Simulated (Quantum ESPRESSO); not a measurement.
# SbAs (R3m) in Quantum ESPRESSO: a series of runs, part 2 of 2

Quantum ESPRESSO 7.5. The steps go on from the part before.

### 3 Phonons, PBE

pw.in reads:

```
&CONTROL
  calculation = 'scf'
  prefix = 'pwscf'
  outdir = './tmp'
  pseudo_dir = './pseudo'
  tprnfor = .true.
  tstress = .true.
  disk_io = 'low'
/
&SYSTEM
  ibrav = 0
  celldm(1) = 8
  nat = 2
  ntyp = 2
  ecutwfc = 45
  ecutrho = 360
  nbnd = 16
  occupations = 'smearing'
  smearing = 'mp'
  degauss = 0.00999582
/
&ELECTRONS
  conv_thr = 4d-10
  electron_maxstep = 120
  mixing_beta = 0.5
/
ATOMIC_SPECIES
Sb   121.7600 sb_pbe_v1.4.uspp.F.UPF
As    74.9216 as_pbe_v1.uspp.F.UPF
CELL_PARAMETERS alat
  0.4801591225063   0.2772199986412   0.8779181679182
 -0.4801591225063   0.2772199986412   0.8779181679182
  0.0000000000000  -0.5544399972588   0.8779181679182
ATOMIC_POSITIONS crystal
Sb     0.7709015900    0.7709015900    0.7709015900
As     0.2291004100    0.2291004100    0.2291004100
K_POINTS automatic
8 8 8 0 0 0
```

relax.in reads:

```
&CONTROL
  calculation = 'vc-relax'
  prefix = 'pwscf'
  outdir = './tmp'
  pseudo_dir = './pseudo'
  tprnfor = .true.
  tstress = .true.
  disk_io = 'low'
  nstep = 40
  forc_conv_thr = 0.0001
  etot_conv_thr = 1d-06
/
&SYSTEM
  ibrav = 0
  celldm(1) = 8
  nat = 2
  ntyp = 2
  ecutwfc = 45
  ecutrho = 360
  nbnd = 16
  occupations = 'smearing'
  smearing = 'mp'
  degauss = 0.00999582
/
&ELECTRONS
  conv_thr = 4d-10
  electron_maxstep = 120
  mixing_beta = 0.5
/
&IONS
  ion_dynamics = 'bfgs'
/
&CELL
  cell_dynamics = 'bfgs'
  press = 0
  press_conv_thr = 0.2
/
ATOMIC_SPECIES
Sb   121.7600 sb_pbe_v1.4.uspp.F.UPF
As    74.9216 as_pbe_v1.uspp.F.UPF
CELL_PARAMETERS alat
  0.4801591225067   0.2772199986370   0.8779181679169
 -0.4801591225067   0.2772199986370   0.8779181679169
 -0.0000000000000  -0.5544399972623   0.8779181679206
ATOMIC_POSITIONS crystal
Sb     0.7709015900    0.7709015900    0.7709015900
As     0.2291004100    0.2291004100    0.2291004100
K_POINTS automatic
8 8 8 0 0 0
```

scf2.in reads:

```
&CONTROL
  calculation = 'scf'
  prefix = 'pwscf'
  outdir = './tmp'
  pseudo_dir = './pseudo'
  tprnfor = .true.
  tstress = .true.
  disk_io = 'low'
/
&SYSTEM
  ibrav = 0
  celldm(1) = 8
  nat = 2
  ntyp = 2
  ecutwfc = 45
  ecutrho = 360
  nbnd = 16
  occupations = 'smearing'
  smearing = 'mp'
  degauss = 0.00999582
/
&ELECTRONS
  conv_thr = 1d-13
  electron_maxstep = 120
  mixing_beta = 0.5
  startingpot = 'file'
  startingwfc = 'file'
/
ATOMIC_SPECIES
Sb   121.7600 sb_pbe_v1.4.uspp.F.UPF
As    74.9216 as_pbe_v1.uspp.F.UPF
CELL_PARAMETERS alat
  0.4847987920987   0.2798987131249   0.8667214067414
 -0.4847987920987   0.2798987131249   0.8667214067414
  0.0000000000000  -0.5597974262381   0.8667214067452
ATOMIC_POSITIONS crystal
Sb     0.7694901045    0.7694901045    0.7694901045
As     0.2305118955    0.2305118955    0.2305118955
K_POINTS automatic
8 8 8 0 0 0
```

ph.in reads:

```
phonons of SbAs
&INPUTPH
  prefix = 'pwscf'
  outdir = './tmp'
  tr2_ph = 1d-18
  fildyn = 'dyn'
  niter_ph = 90
  alpha_mix(1) = 0.4
/
0.0000000000 0.0000000000 0.0000000000
```

dynmat.in reads:

```
&INPUT
  fildyn = 'dyn'
  asr = 'crystal'
  filout = 'dynmat.disp'
  fileig = 'dynmat.eig'
/
```

Potentials or basis: GBRV 1.5 PBE.

Command:

```bash
$ OMP_NUM_THREADS=1 pw.x -in pw.in > pw.out
$ OMP_NUM_THREADS=1 pw.x -in relax.in > relax.out
$ OMP_NUM_THREADS=1 pw.x -in scf2.in > scf2.out
$ OMP_NUM_THREADS=1 ph.x -in ph.in > ph.out
$ OMP_NUM_THREADS=1 dynmat.x -in dynmat.in > dynmat.out
```

pw.out:

```text
This program is part of the open-source Quantum ESPRESSO suite
     for quantum simulation of materials; please cite
[... 9 lines left out ...]
     --------------------
     sticks:   dense  smooth     PW     G-vecs:    dense   smooth      PW
     Sum        1627     811    253                41419    14687    2609

     Using Slab Decomposition

     bravais-lattice index     =            0
     lattice parameter (alat)  =       8.0000  a.u.
     unit-cell volume          =     358.9922 (a.u.)^3
     number of atoms/cell      =            2
     number of atomic types    =            2
     number of electrons       =        20.00
     number of Kohn-Sham states=           16
     kinetic-energy cutoff     =      45.0000  Ry
     charge density cutoff     =     360.0000  Ry
     scf convergence threshold =      4.0E-10
     mixing beta               =       0.5000
     number of iterations used =            8  plain     mixing
     Exchange-correlation= SLA  PW   PBE  PBE
[... 406 lines left out ...]
          k = 0.6508-0.0752-0.1898 (  1830 PWs)   bands (ev):

   -20.7181 -20.7135 -20.6920 -20.6908 -20.6753  -2.3718  -0.9521   4.1587
     5.7360   6.8757   9.3014  11.8799  12.4575  15.5183  16.2415  18.0516

          k = 0.5207 0.3006-0.2373 (  1835 PWs)   bands (ev):
[... 106 lines left out ...]
   -20.7206 -20.7206 -20.6872 -20.6872 -20.6804  -3.6577  -0.4537   7.2352
     7.2352   8.1169   9.4196   9.4196  10.2388  15.9813  18.3163  18.3164

     the Fermi energy is     8.8408 ev

!    total energy              =    -225.22549068 Ry
     estimated scf accuracy    <          2.6E-10 Ry
     smearing contrib. (-TS)   =       0.00001330 Ry
     internal energy E=F+TS    =    -225.22550399 Ry

     The total energy is F=E-TS. E is the sum of the following terms:
     one-electron contribution =     -89.62152026 Ry
     hartree contribution      =      55.19446719 Ry
     xc contribution           =     -75.57414146 Ry
     ewald contribution        =    -115.22430945 Ry

     convergence has been achieved in   9 iterations

     Forces acting on atoms (cartesian axes, Ry/au):

     atom    1 type  1   force =     0.00000000   -0.00000000   -0.00730281
     atom    2 type  2   force =    -0.00000000    0.00000000    0.00730281

     Total force =     0.010328     Total SCF correction =     0.000001

     Computing stress (Cartesian axis) and pressure

          total   stress  (Ry/bohr**3)                   (kbar)     P=       12.01
   0.00009841   0.00000000   0.00000000           14.48        0.00        0.00
   0.00000000   0.00009841  -0.00000000            0.00       14.48       -0.00
  -0.00000000  -0.00000000   0.00004815           -0.00       -0.00        7.08

=------------------------------------------------------------------------------=
   JOB DONE.
=------------------------------------------------------------------------------=
```

scf2.out:

```text
This program is part of the open-source Quantum ESPRESSO suite
     for quantum simulation of materials; please cite
[... 9 lines left out ...]
     --------------------
     sticks:   dense  smooth     PW     G-vecs:    dense   smooth      PW
     Sum        1615     819    253                41651    14771    2615
[... 518 lines left out ...]
   0.00000024   0.00000000   0.00000000            0.04        0.00        0.00
   0.00000000   0.00000024  -0.00000000            0.00        0.04       -0.00
  -0.00000000  -0.00000000  -0.00000000           -0.00       -0.00       -0.00

=------------------------------------------------------------------------------=
   JOB DONE.
=------------------------------------------------------------------------------=
```

What came out:

| Item | Value |
| --- | --- |
| Free energy | -3064.3552 eV |
| Relaxed volume | 26.77 Å³/atom |
| Relaxed cell | a = 4.368 Å, b = 4.368 Å, c = 4.368 Å, α = 56.05°, β = 56.05°, γ = 56.05° |
| Space group after relaxing (to 0.05 Å) | R3m (No. 160) |
| Pressure after relaxing | 0.0 GPa |
| Band gap on the k mesh | none (metal or under the smearing width) |
| Highest phonon frequency at Γ | 187 cm⁻¹ |

Step by step:
| step | energy change (eV) | largest force (eV/Å) | pressure (GPa) | volume (Å³) |
| --- | --- | --- | --- | --- |
| 1 | 0.0000 | 0.1878 | 1.20 | 53.20 |
| 2 | -0.0032 | 0.1031 | 0.66 | 53.52 |
| 3 | -0.0047 | 0.0229 | 0.13 | 53.85 |
| 4 | -0.0050 | 0.0040 | -0.07 | 53.97 |
| 5 | -0.0051 | 0.0108 | -0.15 | 54.00 |
| 6 | -0.0052 | 0.0110 | -0.18 | 54.00 |
| 7 | -0.0054 | 0.0082 | -0.19 | 53.98 |
| 8 | -0.0056 | 0.0020 | -0.18 | 53.92 |
| 9 | -0.0058 | 0.0076 | -0.14 | 53.81 |
| 10 | -0.0059 | 0.0158 | -0.08 | 53.68 |
| 11 | -0.0059 | 0.0157 | -0.05 | 53.64 |
| 12 | -0.0060 | 0.0093 | 0.02 | 53.54 |
| 13 | -0.0060 | 0.0041 | 0.02 | 53.53 |
| 14 | -0.0060 | 0.0007 | 0.01 | 53.54 |

Final structure:
```
Sb As
1.0
     2.05236    1.18493    3.66919
    -2.05236    1.18493    3.66919
     0.00000   -2.36986    3.66919
Sb As
1 1
Direct
  0.76949 0.76949 0.76949
  0.23051 0.23051 0.23051
```

Levels at points of the mesh, in eV from the Fermi level:
```tsv
k point	band 6	band 7	band 8	band 9	band 10	band 11	band 12	band 13	band 14	band 15
(0.00, 0.00, 0.00)	-13.54	-5.60	-2.19	-1.88	-1.88	1.97	2.83	2.83	5.91	5.91
(0.00, 0.00, -0.50)	-11.40	-9.89	-2.25	-2.20	-0.51	-0.25	0.42	0.89	7.99	8.78
(0.00, -0.50, -0.50)	-11.29	-8.54	-5.52	-3.81	-3.73	1.65	4.94	5.79	6.54	9.75
(-0.50, -0.50, -0.50)	-12.23	-9.28	-1.53	-1.53	-0.74	0.49	0.49	1.29	7.33	9.60
```

Phonon frequencies in cm⁻¹ (negative: imaginary):
| q point | frequencies |
| --- | --- |
| (0.000, 0.000, 0.000) | -1 -1 0 136 136 187 |

Optical modes at Γ, degenerate ones joined:
```tsv
cm⁻¹	components	symmetry	active in
136	2	E	IR and Raman
187	1	A1	IR and Raman
```

Caveat: the layers were relaxed without a dispersion term, so their spacing and the soft interlayer modes are unreliable. The run has no spin-orbit coupling, so splittings on Sb are missing.
